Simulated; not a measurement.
A run of the program:

File input.yaml:

```yaml
crystal:
  lattice:
    - [2.83, 0.0, 0.0]
    - [0.0, 2.83, 0.0]
    - [0.0, 0.0, 3.66]
  atoms:
    - { symbol: Pt, position: [0.5, 0.5, 0.5] }
    - { symbol: Mn, position: [0.0, 0.0, 0.0], spin: 0.37 }
kpoints:
  mp_grid: { grid: [9, 9, 7] }
scf:
  occupations: { method: tetrahedron }
hamiltonian:
  xc: pbesol
  pseudopotentials: { kind: all_electron, lapw: { basis_error: 0.001 } }
  hubbard:
    sites:
      - { species: Mn, l: d, u_eff: 4.5 }
      - { species: Pt, l: d, u_eff: 3.5 }
    double_counting: fll
    projectors: ortho-atomic
magnetization:
  spin_polarized: true
output:
  forces: true
  stress: true
  eigenvalues: true
  hubbard: {}
```

Potentials or basis: all-electron LAPW, scalar-relativistic.

The run is started by

```console
$ dft run input.yaml --threads 2 --pin off --max-ram 6144MiB --backend cpu --events-out ev --progress --plain --runs-dir out
```

Hardware: 2 threads of Arm Neoverse V1 (shared host).

Question: How long does it take, and how much memory?

Answer: Run time: 37 s on 2 threads of Arm Neoverse V1, with other jobs on the host, peak memory 0.62 GiB. Counts: scf iterations 16, plane waves 285, k points 60, bands 35.
